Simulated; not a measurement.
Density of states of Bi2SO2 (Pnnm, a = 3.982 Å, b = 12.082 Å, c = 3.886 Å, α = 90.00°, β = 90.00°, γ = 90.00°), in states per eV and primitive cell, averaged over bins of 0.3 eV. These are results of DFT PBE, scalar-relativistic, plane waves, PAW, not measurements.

Cutoff 420 eV; k points 8×4×8 on the computed 10-atom cell (Γ-centred); Gaussian smearing, width 0.02 eV; no spin polarisation.

The cell is relaxed at this level. The states (both spins) are summed by tetrahedra on a 12×6×12 mesh at the self-consistent density. Energies are bin centres; the table starts no lower than −8 eV and ends at 6 eV, or lower where the solved bands end.

The gap is 0.89 eV at this level, with the zero inside it.

```tsv
E − E_F (eV)	total	O 2p	Bi 6p	S 3p	Bi 6s
-7.90	0.23	0.00	0.00	0.00	0.14
-7.60	0.00	0.00	0.00	0.00	0.00
-7.30	0.00	0.00	0.00	0.00	0.00
-7.00	0.00	0.00	0.00	0.00	0.00
-6.70	0.00	0.00	0.00	0.00	0.00
-6.40	0.00	0.00	0.00	0.00	0.00
-6.10	0.00	0.00	0.00	0.00	0.00
-5.80	2.99	1.70	0.96	0.23	0.02
-5.50	7.92	4.75	2.36	0.50	0.05
-5.20	4.80	2.99	1.34	0.29	0.02
-4.90	5.38	3.37	1.51	0.32	0.05
-4.60	5.56	3.51	1.49	0.36	0.06
-4.30	5.74	3.36	1.59	0.54	0.11
-4.00	6.86	4.12	1.75	0.67	0.14
-3.70	8.00	5.09	1.79	0.71	0.19
-3.40	6.21	4.22	1.21	0.46	0.16
-3.10	4.80	3.37	0.84	0.36	0.11
-2.80	7.00	4.63	1.16	0.76	0.28
-2.50	8.06	5.71	1.03	0.79	0.34
-2.20	6.17	4.65	0.50	0.69	0.19
-1.90	4.23	2.54	0.19	1.33	0.08
-1.60	8.07	2.30	0.59	4.67	0.31
-1.30	10.93	2.30	0.72	7.13	0.53
-1.00	8.95	1.64	0.43	6.14	0.56
-0.70	7.88	1.50	0.22	5.35	0.67
-0.40	0.44	0.10	0.01	0.28	0.05
-0.10	0.00	0.00	0.00	0.00	0.00
0.20	0.00	0.00	0.00	0.00	0.00
0.50	0.01	0.00	0.01	0.00	0.00
0.80	0.10	0.01	0.07	0.01	0.00
1.10	0.36	0.03	0.24	0.02	0.01
1.40	0.81	0.07	0.53	0.05	0.02
1.70	1.96	0.18	1.29	0.15	0.04
2.00	3.00	0.32	1.92	0.25	0.06
2.30	4.00	0.55	2.51	0.28	0.08
2.60	6.09	0.87	3.91	0.35	0.13
2.90	6.08	0.93	4.01	0.34	0.13
3.20	5.72	0.91	3.87	0.30	0.09
3.50	7.98	1.43	5.28	0.42	0.15
3.80	4.58	0.75	2.93	0.42	0.06
4.10	3.88	0.51	2.61	0.35	0.03
4.40	5.90	0.84	3.83	0.62	0.04
4.70	6.90	0.96	4.39	0.85	0.03
5.00	6.43	0.95	4.24	0.71	0.03
5.30	7.38	1.16	4.75	0.90	0.03
5.60	5.92	1.00	3.72	0.76	0.02
```

The columns after the total are the main Löwdin projections on the occupied valence shells of the potentials; 3 others are left out. The rest of the total lies in those, in shells that are empty in the free atom, which aren't projected, and between the atoms.

Spin-orbit coupling is left out, which matters for the bands of heavy elements.

Whether Bi2SO2 exists in this form wasn't checked.

Cost: 1 run of about 5.2 core-minutes, on Arm Neoverse V2 (shared hosts).